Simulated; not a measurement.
# Calculated gradients around a point defect for NaI with Cl replacing I

Defect: Cl replacing I, neutral cell, 54 atoms; a supercell of NaI (rock salt type, Fm-3m) built from a Materials Project structure (computed, not necessarily an observed phase), with the ions relaxed around the defect (PBE).

```
CELL_PARAMETERS angstrom
0.00000 9.65597 9.65597
9.65597 0.00000 9.65597
9.65597 9.65597 0.00000
ATOMIC_POSITIONS crystal
Na 0.99986 0.99986 0.99986
Na 0.01101 0.01101 0.32232
Na 0.99986 0.99986 0.66708
Na 0.01101 0.32232 0.01101
Na 0.01101 0.32232 0.32232
Na 0.99926 0.33407 0.66667
Na 0.99986 0.66708 0.99986
Na 0.99926 0.66667 0.33407
Na 0.99926 0.66667 0.66667
Na 0.32232 0.01101 0.01101
Na 0.32232 0.01101 0.32232
Na 0.33407 0.99926 0.66667
Na 0.32232 0.32232 0.01101
Na 0.33347 0.33347 0.33347
Na 0.33347 0.33347 0.66626
Na 0.33407 0.66667 0.99926
Na 0.33347 0.66626 0.33347
Na 0.33407 0.66667 0.66667
Na 0.66708 0.99986 0.99986
Na 0.66667 0.99926 0.33407
Na 0.66667 0.99926 0.66667
Na 0.66667 0.33407 0.99926
Na 0.66626 0.33347 0.33347
Na 0.66667 0.33407 0.66667
Na 0.66667 0.66667 0.99926
Na 0.66667 0.66667 0.33407
Na 0.66667 0.66667 0.66667
Cl 0.16667 0.16667 0.16667
I 0.16667 0.16667 0.49834
I 0.16667 0.16667 0.83499
I 0.16667 0.49834 0.16667
I 0.16673 0.49998 0.49998
I 0.16667 0.49834 0.83499
I 0.16667 0.83499 0.16667
I 0.16667 0.83499 0.49834
I 0.16660 0.83336 0.83336
I 0.49834 0.16667 0.16667
I 0.49998 0.16673 0.49998
I 0.49834 0.16667 0.83499
I 0.49998 0.49998 0.16673
I 0.49998 0.49998 0.49998
I 0.49749 0.49749 0.83584
I 0.49834 0.83499 0.16667
I 0.49749 0.83584 0.49749
I 0.49749 0.83584 0.83584
I 0.83499 0.16667 0.16667
I 0.83499 0.16667 0.49834
I 0.83336 0.16660 0.83336
I 0.83499 0.49834 0.16667
I 0.83584 0.49749 0.49749
I 0.83584 0.49749 0.83584
I 0.83336 0.83336 0.16660
I 0.83584 0.83584 0.49749
I 0.83336 0.83336 0.83336
```

Atom numbers follow the list; atoms alike are taken as one site, whose name carries the number of the first.

The defect sits at fractional position (0.1667, 0.1667, 0.1667).

Computed with an electronic-structure code: DFT, PBE, plane waves and PAW, scalar-relativistic, 420 eV cutoff, Γ-centred 2×2×2 k-points, Fermi–Dirac smearing 0.01 eV.

Conventions: |V_zz| ≥ |V_yy| ≥ |V_xx|, η = (V_xx − V_yy)/V_zz, C_Q = eQV_zz/h.

Moments used: Q(35Cl) = -81.12 mb; Q(23Na) = 104.0 mb; Q(127I) = -688.2 mb.

Task: List the sites by distance from the defect with their parameters.

Result: The run is not spin-polarised.

```json
{"site": "Cl", "atoms alike": "1", "distance (Å)": "0.00", "V_zz (10²¹ V/m²)": "0.00", "η": "–", "C_Q (MHz)": "0"}
{"site": "Na2", "atoms alike": "6", "distance (Å)": "3.01", "V_zz (10²¹ V/m²)": "0.18", "η": "0.00", "C_Q (MHz)": "0.445"}
{"site": "I29", "atoms alike": "12", "distance (Å)": "4.53", "V_zz (10²¹ V/m²)": "3.03", "η": "0.70", "C_Q (MHz)": "-50.4"}
{"site": "Na1", "atoms alike": "8", "distance (Å)": "5.58", "V_zz (10²¹ V/m²)": "-0.005", "η": "0.00", "C_Q (MHz)": "-0.014"}
{"site": "I42", "atoms alike": "6", "distance (Å)": "6.39", "V_zz (10²¹ V/m²)": "-0.72", "η": "0.00", "C_Q (MHz)": "12.1"}
{"site": "Na6", "atoms alike": "12", "distance (Å)": "7.20", "V_zz (10²¹ V/m²)": "0.032", "η": "0.93", "C_Q (MHz)": "0.082"}
{"site": "I32", "atoms alike": "8", "distance (Å)": "7.88", "V_zz (10²¹ V/m²)": "-0.24", "η": "0.00", "C_Q (MHz)": "4.03"}
{"site": "Na27", "atoms alike": "1", "distance (Å)": "9.66", "V_zz (10²¹ V/m²)": "0.00", "η": "–", "C_Q (MHz)": "0"}
```

In the pure host every site is cubic and has no gradient, so all of these come from the defect and its images; values under about 0.05 can also be noise of the relaxation.

The impurity has 6 Na at 3.01 Å.

The defect repeats with the cell of 54 atoms, so it feels its images. Na6, I32 and Na27 lie about as near to a second image as to the first, so V_zz and η there (zeros too) aren't those beside a lone defect. The relaxation keeps the site symmetry m-3m of the start, so the impurity can't leave its site; a start off the site could end lower. Without spin–orbit coupling the gradients at and beside I can be off by some per cent, at some sites by more.

The relaxation (4 steps) took 5.9 min of wall time (22 min of CPU time) and 6.4 GiB at its peak, on 4 threads of Arm Neoverse N1 (aarch64; 8 cores open to the job, memory cap 8.0 GiB, no GPU), a shared host with a load of 0.5 a core.
